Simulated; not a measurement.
Calculated quadrupolar parameters for AlZn2SbH12O12

The cell is a Materials Project structure (computed, not necessarily an observed phase), atoms as given.

Space group P-3 (No. 147); a = 5.4550, c = 9.9013 Å, γ = 120.00°.

```csv
site,Wyckoff,site symmetry,x,y,z
Al,1a,-3..,0.0000,0.0000,0.0000
Zn,2d,3..,0.6667,0.3333,0.9940
Sb,1b,-3..,0.0000,0.0000,0.5000
H5,6g,1,0.5412,0.8711,0.6114
H11,6g,1,0.6916,0.7147,0.8003
O17,6g,1,0.6954,0.6976,0.8991
O23,6g,1,0.6599,0.7807,0.6189
```

One atom of each set is listed.

Method: Kohn–Sham DFT, r2SCAN, plane waves and PAW, scalar-relativistic, 500 eV cutoff, Γ-centred 5×5×2 k-points, Fermi–Dirac smearing 0.02 eV.

C_Q = eQV_zz/h, which is 24.18 MHz for Q = 1 b and V_zz = 10²¹ V/m²; η = (V_xx − V_yy)/V_zz.

Al-27: I = 5/2, Q = 146.6 mb; ⁶⁷Zn: I = 5/2, Q = 122.0 mb; ¹²³Sb: I = 7/2, Q = -692.0 mb; 2H: I = 1, Q = 2.858 mb; ¹⁷O: I = 5/2, Q = -25.58 mb. Q values from Pyykkö, Mol. Phys. 116, 1328 (2018).

| site | atoms | first shell | V_zz (10²¹ V/m²) | η | C_Q (MHz) |
| --- | --- | --- | --- | --- | --- |
| Al | 1 | 6 O at 1.93 Å | 0.33 | 0.00 | 1.18 |
| Zn | 2 | 6 O at 2.13–2.17 Å | 2.89 | 0.00 | 8.51 |
| Sb | 1 | 6 O at 2.01 Å | 0.14 | 0.00 | -2.35 |
| H5 | 6 | 1 O at 0.99 Å; also 1 O at 1.78 Å | 3.10 | 0.12 | 0.214 |
| H11 | 6 | 1 O at 0.98 Å; also 1 O at 1.86 Å | 3.44 | 0.03 | 0.238 |
| O17 | 6 | 1 H at 0.98 Å, 1 Al at 1.93 Å, 1 Zn at 2.13 Å; also 1 Zn at 2.17 Å | 9.82 | 0.22 | -6.07 |
| O23 | 6 | 1 H at 0.99 Å, 1 Sb at 2.01 Å; also 2 H at 1.78–1.86 Å | -11.35 | 0.75 | 7.02 |

An axis of threefold or higher order runs through Al, Zn and Sb, so V_zz lies along it and η is zero. At H5 and H11 V_zz points along its bond to O (within 1°) in each case. At O17 V_zz points along its shortest bond, to H (within 2°). At O23 V_zz stands upright on the plane of its two bonds (within 2°).

At this cell the principal stresses reach 5 GPa in size with r2SCAN, which can matter for small gradients. The largest force is 0.6 eV/Å, so the atoms aren't at the calculated equilibrium and relaxing them would move these values. Without spin–orbit coupling (the program notes it for Sb) the gradients can shift by some per cent, and by up to a factor of two, as the program warns. With these PAW files V_zz is typically within 2 to 3 % of all-electron values, but misses above 10 % occur on Al, Sb, Zn.

Timing: the run behind this (28 atoms in its input) needed 76 s of wall time on one thread of Intel Xeon Platinum 8259CL (Skylake/Cascade Lake). Launch command: `dft run input.yaml --threads 1 --pin off --max-ram 2560MiB --backend cpu --events-out ev --progress --plain --runs-dir out`. The host was shared, and the program was a development build.
